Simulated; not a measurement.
**Step by step: EuSe, relaxation of cell and atoms**

The calculation used DFT, r2SCAN, all-electron LAPW, scalar-relativistic.

Command: `dft run input.yaml --threads 1 --pin off --max-ram 3072MiB --backend cpu --events-out ev --progress --plain --runs-dir out` The run took 110 s on 1 thread of AMD EPYC 9R45 96-Core Processor (Zen 5), on a shared host.

```yaml
crystal:
  lattice:
    - [0.0, 3.0955, 3.0955]
    - [3.0955, 0.0, 3.0955]
    - [3.0955, 3.0955, 0.0]
  atoms:
    - { symbol: Eu, position: [0.0, 0.0, 0.0], spin: 7.0 }
    - { symbol: Se, position: [0.5, 0.5, 0.5] }
magnetization:
  spin_polarized: true
kpoints:
  mp_grid: { grid: [9, 9, 9] }
scf:
  occupations: { method: fermi_dirac, width: 0.05 }
hamiltonian:
  xc: r2scan
  pseudopotentials: { kind: all_electron, lapw: { basis_error: 0.001 } }
output:
  forces: true
  stress: true
relax:
  f_tol: 0.005
  max_steps: 80
  cell: {}
```

Where the f shell is localised, expect the real compound to differ from this run without U.

No spin–orbit coupling, which matters for the heavy atoms here.

The run is spin-polarised from parallel moments and ends with 7.00 μB in the cell; other orders may lie lower.

The geometry is COD entry 9008634, unchecked; take it as a test cell.

Each frame lists the cell vectors (Å), then Cartesian positions (Å); symmetry keeps all forces zero. Free energies count from the first step, -361247.0737 eV.

The walk took 4 evaluations in all; steps that aren't listed are left out.

Step 1: E = 0.0 meV, P = -1.35 GPa

```
cell 0.0000 3.0955 3.0955 3.0955 0.0000 3.0955 3.0955 3.0955 0.0000
Eu    0.0000    0.0000    0.0000
Se    3.0955    3.0955    3.0955
```

Step 2: E = -7.6 meV, P = 0.34 GPa

```
cell 0.0000 3.0555 3.0555 3.0555 0.0000 3.0555 3.0555 3.0555 0.0000
Eu    0.0000    0.0000    0.0000
Se    3.0555    3.0555    3.0555
```

How does the relaxation end?

It converges, with a = 6.127 Å, b = 6.127 Å, c = 6.127 Å, α = 90.00°, β = 90.00°, γ = 90.00° (conventional cell, space group Fm-3m). The last solve (on a basis chosen afresh for the final cell, so its energy is not quite comparable) gives E = -8.0 meV, P = -0.02 GPa:
```
cell 0.0000 3.0634 3.0634 3.0634 0.0000 3.0634 3.0634 3.0634 0.0000
Eu    0.0000    0.0000    0.0000
Se    3.0634    3.0634    3.0634
```
